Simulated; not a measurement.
**V₂O₅: O-17 NMR of the central transition**

Cell: a Materials Project structure (computed, not necessarily an observed phase), atoms as given.

```
V O
1.0
     6.02560   -2.36214    0.00000
     6.02560    2.36214    0.00000
    -1.27213    0.00000    5.24025
V O
4 10
Direct
  0.61686 0.09739 0.25266
  0.09739 0.61686 0.75266
  0.38314 0.90261 0.74734
  0.90261 0.38314 0.24734
  0.32987 0.45021 0.01755
  0.54979 0.67013 0.48245
  0.45021 0.32987 0.51755
  0.67013 0.54979 0.98245
  0.13326 0.27362 0.63158
  0.27362 0.13326 0.13158
  0.86674 0.72638 0.36842
  0.72638 0.86674 0.86842
  0.88523 0.11477 0.25000
  0.11477 0.88523 0.75000
```

Atoms are numbered from 1 in the order listed; like atoms form one site, named after its first atom.

Level of theory: DFT, PBE, plane waves and PAW, scalar-relativistic, 420 eV cutoff, Γ-centred 6×6×5 k-points, Fermi–Dirac smearing 0.02 eV.

O-17 has I = 5/2 and Q = -25.58 mb (Pyykkö 2018); at 23.5 T its Larmor frequency is ν₀ = 135.7 MHz. Only the quadrupole interaction is simulated: positions count from each site's isotropic chemical shift, and J coupling is left out, as are shift anisotropy and dipolar coupling, which fast spinning averages.

(1) Simulate the second-order pattern (fast magic-angle spinning, Gaussian broadening 0.03 kHz) of site O9 (3 V at 1.81–2.18 Å).

Results:

(1) The calculation gives C_Q = 2.81 MHz and η = 0.48, so ν_Q = 0.422 MHz and the centre of gravity lies at -2.78 ppm (-0.377 kHz).

```csv
offset (kHz),height
-0.9578,0
-0.9326,0
-0.9074,5
-0.8823,8
-0.8571,9
-0.8320,9
-0.8068,9
-0.7817,9
-0.7565,10
-0.7314,12
-0.7062,23
-0.6810,30
-0.6559,33
-0.6307,35
-0.6056,37
-0.5804,41
-0.5553,46
-0.5301,58
-0.5050,96
-0.4798,98
-0.4546,79
-0.4295,72
-0.4043,69
-0.3792,69
-0.3540,70
-0.3289,74
-0.3037,84
-0.2786,100
-0.2534,87
-0.2282,71
-0.2031,63
-0.1779,57
-0.1528,53
-0.1276,50
-0.1025,47
-0.0773,45
-0.0521,38
-0.0270,14
-0.0018,1
0.0233,0
```

At this cell the PBE pressure is -6 GPa, so with PBE the cell would shrink if it were relaxed. The entry's cell may itself be off. The largest force is 1.2 eV/Å, so the atoms aren't at the calculated equilibrium and relaxing them would move these values.

Hardware: 1 thread of Intel Xeon Platinum 8375C CPU @ 2.90GHz (Ice Lake) (x86_64; 2 cores open to the job, memory cap 2.5 GiB, no GPU), a shared host with a load of 0.1 a core. Wall time 29 s, CPU time 29 s, peak memory 0.76 GiB.
